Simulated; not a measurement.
Does relaxation matter for the field gradients of TiO?

Start: a COD entry.

Space group C2/m (No. 12); a = 9.3400, b = 4.1420, c = 5.8550 Å, β = 107.53°.

| site | Wyckoff | site symmetry | x | y | z |
| --- | --- | --- | --- | --- | --- |
| Ti1 | 2c | 2/m | 0.0000 | 0.0000 | 0.5000 |
| Ti2 | 4i | m | 0.3360 | 0.0000 | 0.1640 |
| Ti4 | 4i | m | 0.3400 | 0.0000 | 0.6666 |
| O6 | 4i | m | 0.1810 | 0.0000 | 0.3240 |
| O8 | 4i | m | 0.1650 | 0.0000 | 0.8190 |
| O10 | 2b | 2/m | 0.5000 | 0.0000 | 0.0000 |

One atom of each set is listed; the run and its k-mesh use a cell of 10 atoms with edges of 5.11, 5.11, 5.85 Å.

All values are calculated (DFT, PBE, plane waves and PAW, scalar-relativistic, collinear spin, 420 eV cutoff, Γ-centred 10×10×7 k-points, Fermi–Dirac smearing 0.05 eV), not measured. Start moments as typed (μB): 2 on each Ti, none on the rest.

The largest force at the start is 2.0 eV/Å. Relaxing the ions at fixed cell moves them by 0.169 Å at most (atom 6, O) and 0.100 Å rms.

```json
{"site": "Ti1", "moved (Å)": "0.000", "first shell before": "4 O at 2.03–2.23 Å", "first shell after": "4 O at 2.07–2.12 Å", "V_zz before (10²¹ V/m²)": "7.72", "η before": "0.57"}
{"site": "Ti2", "moved (Å)": "0.056", "first shell before": "5 O at 1.95–2.17 Å", "first shell after": "5 O at 2.06–2.13 Å", "V_zz before (10²¹ V/m²)": "-2.73", "η before": "0.75"}
{"site": "Ti4", "moved (Å)": "0.103", "first shell before": "5 O at 2.07–2.11 Å", "first shell after": "5 O at 1.99–2.15 Å", "V_zz before (10²¹ V/m²)": "-3.01", "η before": "0.41"}
{"site": "O6", "moved (Å)": "0.169", "first shell before": "5 Ti at 1.95–2.23 Å", "first shell after": "5 Ti at 2.07–2.15 Å", "V_zz before (10²¹ V/m²)": "1.36", "η before": "0.65"}
{"site": "O8", "moved (Å)": "0.087", "first shell before": "5 Ti at 2.03–2.17 Å", "first shell after": "5 Ti at 2.07–2.13 Å", "V_zz before (10²¹ V/m²)": "-0.77", "η before": "0.48"}
{"site": "O10", "moved (Å)": "0.000", "first shell before": "4 Ti at 2.04–2.07 Å", "first shell after": "4 Ti at 1.99–2.06 Å", "V_zz before (10²¹ V/m²)": "-3.63", "η before": "0.42"}
```

**Question.** What are V_zz and η after the relaxation?

**Answer.** 

```json
{"site": "Ti1", "V_zz after": "-6.99", "η after": "0.45", "change of V_zz": "–"}
{"site": "Ti2", "V_zz after": "-2.37", "η after": "0.17", "change of V_zz": "–"}
{"site": "Ti4", "V_zz after": "-3.48", "η after": "0.33", "change of V_zz": "-0.47"}
{"site": "O6", "V_zz after": "1.35", "η after": "0.52", "change of V_zz": "-0.01"}
{"site": "O8", "V_zz after": "0.89", "η after": "0.13", "change of V_zz": "–"}
{"site": "O10", "V_zz after": "-2.88", "η after": "0.44", "change of V_zz": "+0.75"}
```

The largest change of V_zz along a kept axis is on O10, from -3.63 to -2.88. The whole tensor moves most on Ti1, by 6.36 along its most changed direction. In per cent, |V_zz| changes by +16 on Ti, -21 on O (all sites that start above 2, bar those whose gradient vanishes or changes sign or whose main axis turns by over 40°). On O10 V_xx and V_yy change places (or their axes turn by over 50°), so the two values of η hide a larger change. On Ti1, Ti2, O8 the largest principal value lies along another axis in the second run, so the two V_zz can't be compared directly.

With no gap above 0.1 eV, as in a metal, the gradients converge slowly in k; expect changes of a tenth or more on a denser mesh. Semilocal functionals can leave a metal where correlation in the d or f shell opens a gap in the real compound, and that would change the values at and beside Ti. The start moments die out, and the run ends without spin.
Before: At this cell the principal stresses reach 5 GPa in size with PBE, which can matter for small gradients.

Run times: of two timed runs behind this (inputs of 10 atoms), the shorter needed 50 s of wall time and the longer 2.3 min, on 4 threads of Intel Xeon 6975P-C (Granite Rapids). Launch command: `dft run input.yaml --threads 4 --pin off --max-ram 8192MiB --backend cpu --events-out ev --progress --plain --runs-dir out`. The hosts were shared, and the program was a development build.
